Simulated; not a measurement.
Input, command and steps of a relaxation.

```yaml
crystal:
  lattice:
    - [3.0563393506, -3.0563393506, 0.0]
    - [0.0, 3.0563393506, -3.4225962737]
    - [3.0563393506, 3.0563393506, 3.4225962737]
  atoms:
    - { symbol: Ta, position: [1.0, 0.0, 0.5] }
    - { symbol: Ta, position: [0.6666666667, 0.3333333333, 0.8333333333] }
    - { symbol: Ta, position: [0.3333333333, 0.6666666667, 0.1666666667] }
    - { symbol: Ru, position: [0.6666666667, 0.3333333333, 0.3333333333] }
    - { symbol: Ru, position: [0.3333333333, 0.6666666667, 0.6666666667] }
    - { symbol: Ru, position: [1.0, 0.0, 0.0] }
basis:
  ecutwfc: 420
kpoints:
  mp_grid: { grid: [10, 10, 8] }
hamiltonian:
  xc: pbe
scf:
  occupations: { method: gaussian, width: 0.1 }
output:
  forces: true
  stress: true
  eigenvalues: true
relax:
  adjacent_minimum: "off"
  f_tol: 0.015
  max_steps: 60
  cell: { stress_tol: 0.15 }
```

```bash
dft run input.yaml --threads 1 --pin off --max-ram 2560MiB --backend cpu --events-out ev --progress --plain --runs-dir out
```

Theory: DFT PBE, scalar-relativistic, plane waves, PAW.

Of 4 frames 3 are shown, positions in Å and forces in eV/Å; the SCF threshold varies from step to step. Steps run on the plane waves of an earlier cell, with a Pulay correction in the pressure. The basis is chosen afresh for the last frame, the zero of the energies, and at times for earlier ones too; energy and pressure step there, also at an unchanged geometry. The mark taken_back stands on steps that the optimiser undid.

```xyz
6
Lattice="3.0563 -3.0563 0.0000 0.0000 3.0563 -3.4226 3.0563 3.0563 3.4226" Properties=species:S:1:pos:R:3:forces:R:3 pbc="T T T" step=1 free_energy_over_end_meV_per_atom=0.04 pressure_GPa=0.10
Ta    4.5845   -1.5282    1.7113    0.0000    0.0000    0.0000
Ta    4.5845    1.5282    1.7113    0.0000    0.0000    0.0000
Ta    1.5282    1.5282   -1.7113    0.0000    0.0000    0.0000
Ru    3.0563    0.0000    0.0000    0.0000    0.0000    0.0000
Ru    3.0563    3.0563    0.0000    0.0000    0.0000    0.0000
Ru    3.0563   -3.0563    0.0000    0.0000    0.0000    0.0000
6
Lattice="3.0656 -3.0656 0.0000 -0.0012 3.0644 -3.4094 3.0640 3.0640 3.4101" Properties=species:S:1:pos:R:3:forces:R:3 pbc="T T T" step=2 free_energy_over_end_meV_per_atom=0.11 pressure_GPa=-0.35 taken_back
Ta    4.5976   -1.5336    1.7051    0.0000    0.0000    0.0000
Ta    4.5966    1.5310    1.7053    0.0000    0.0000    0.0000
Ta    1.5317    1.5317   -1.7046    0.0000    0.0000    0.0000
Ru    3.0647   -0.0010    0.0002    0.0000    0.0000    0.0000
Ru    3.0637    3.0637    0.0005    0.0000    0.0000    0.0000
Ru    3.0656   -3.0656    0.0000    0.0000    0.0000    0.0000
6
Lattice="3.0601 -3.0601 0.0000 -0.0009 3.0592 -3.4164 3.0589 3.0589 3.4169" Properties=species:S:1:pos:R:3:forces:R:3 pbc="T T T" step=4 free_energy_over_end_meV_per_atom=0.00 pressure_GPa=0.02
Ta    4.5896   -1.5306    1.7084    0.0000    0.0000    0.0000
Ta    4.5889    1.5288    1.7086    0.0000    0.0000    0.0000
Ta    1.5293    1.5293   -1.7081    0.0000    0.0000    0.0000
Ru    3.0594   -0.0007    0.0002    0.0000    0.0000    0.0000
Ru    3.0588    3.0588    0.0003    0.0000    0.0000    0.0000
Ru    3.0601   -3.0601    0.0000    0.0000    0.0000    0.0000
```

It took 3.7 min on 1 thread of Arm Neoverse V2, with other jobs on the host, peak memory 0.95 GiB.

Spin–orbit coupling is left out, which can shift energies with elements as heavy as these.